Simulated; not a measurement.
Clean, relaxed (110) surface of HfO$_{2}$, space group Fm-3m (No. 225) (top face towards +c; atoms held fixed, by place in the list: 1, 2, 3, 4, 5, 6):

```
CELL_PARAMETERS angstrom
3.56658 0.00000 0.00000
0.00000 5.04391 0.00000
0.00000 0.00000 24.13316
ATOMIC_POSITIONS crystal
Hf 0.50000 0.50000 0.35221
O 0.00000 0.75000 0.35221
O 0.00000 0.25000 0.35221
Hf 0.00000 0.00000 0.42611
O 0.50000 0.25000 0.42611
O 0.50000 0.75000 0.42611
Hf 0.50000 0.50000 0.49749
O 0.00000 0.74955 0.50028
O 0.00000 0.25045 0.50028
Hf 0.00000 0.00000 0.58150
O 0.50000 0.24748 0.57379
O 0.50000 0.75252 0.57379
Hf 0.50000 0.50000 0.63837
O 0.00000 0.74025 0.64910
O 0.00000 0.25975 0.64910
```

All numbers below come from DFT PBEsol, scalar-relativistic, plane waves, PAW. Cutoff 420 eV; k points 8×5×1 on the computed 15-atom cell (Γ-centred); Gaussian smearing, width 0.05 eV; no spin polarisation. A dipole correction removes the field between periodic images along c.

The adsorption energy is E(slab + adsorbate) − E(slab) − E(free adsorbate, spin-polarised where open-shell). With the adsorbate the cell is lengthened along c to keep the vacuum.

Task: N$_{2}$ is put at the hollow (O-O-Hf) at (0.17, 0.50) site, one adsorbate per 18.0 Å². What structure does it relax to?

Result: E_ads = -0.30 eV. Contacts: N–Hf 2.46 Å. Bonds within the adsorbate: N–N 1.10 Å.

```
CELL_PARAMETERS angstrom
3.56658 0.00000 0.00000
0.00000 5.04391 0.00000
0.00000 0.00000 27.23316
ATOMIC_POSITIONS crystal
Hf 0.50000 0.50000 0.31212
O 0.00000 0.75000 0.31212
O 0.00000 0.25000 0.31212
Hf 0.00000 0.00000 0.37760
O 0.50000 0.25000 0.37760
O 0.50000 0.75000 0.37760
Hf 0.50002 0.50000 0.44105
O 0.00004 0.74949 0.44333
O 0.00004 0.25051 0.44333
Hf 0.00001 0.00000 0.51470
O 0.49999 0.24687 0.50836
O 0.49999 0.75313 0.50836
Hf 0.50026 0.50000 0.56598
O 0.99992 0.74102 0.57522
O 0.99992 0.25898 0.57522
N 0.49868 0.50000 0.65640
N 0.49675 0.50000 0.69680
```

Each end is the local minimum or symmetric point that its start leads to. The slab is only 7.1 Å thick, so the energies aren't converged with thickness.

The reference crystal is the fluorite-type form of HfO2, which isn't its usual structure.

Wall times, where recorded: PBEsol cell relaxation (3 atoms), 1.5 s on 4 threads; PBEsol relaxation (4 runs, 2 to 17 atoms), 28 s to 46 min each on 1 to 2 threads. They ran on Arm Neoverse V1 or Arm Neoverse V2 (where recorded). Launch command of the longest: `dft run input.yaml --threads 2 --pin off --max-ram 5120MiB --backend cpu --events-out ev --progress --plain --runs-dir out`. Each time covers all that its run computed. Some hosts were shared, so the times are rough. The program was a development build.
